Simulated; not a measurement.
**P: the effect of functional**

Slab: P, a slab with vacuum.

```
CELL_PARAMETERS angstrom
3.21669 0.00000 0.00000
0.00000 34.14546 0.00000
0.00000 0.00000 4.53753
ATOMIC_POSITIONS crystal
P 0.50000 0.97026 0.90785
P 0.50000 0.02974 0.09215
P 0.00000 0.02974 0.40785
P 0.00000 0.97026 0.59215
```

The cell isn't the ideal one: volume scaled by 0.94.

Alike in all runs:

* Program: an electronic-structure code
* Task: single point
* Potentials or basis: all-electron LAPW, scalar-relativistic
* Basis error allowed: 0.002 eV/atom
* k mesh: 8 × 1 × 6
* Occupations: fermi-dirac, width 0.05 eV
* Spin: no spin polarisation

| functional | cutoff | gap on the mesh (eV) | largest force (eV/Å) |
| --- | --- | --- | --- |
| LDA | 239 eV (chosen from the basis error) | ? | ? |
| PBEsol | 238 eV (chosen from the basis error) | 0.83 | 0.82 |
| r2SCAN | 238 eV (chosen from the basis error) | 1.06 | 0.69 |

**Question.** What does the run with functional LDA give?

**Answer.** gap on the mesh 0.79 eV; largest force 0.67 eV/Å.

A k mesh can miss the band edges.

Wall time of the runs with 4 atoms in the input: LDA single point, 14 s; PBEsol single point, 16 s; r2SCAN single point, 17 s. They ran on 2 threads of Intel Xeon 6975P-C (Granite Rapids). The times give a sense of scale, and aren't a controlled comparison. The hosts were shared with other jobs. The program was a development build.
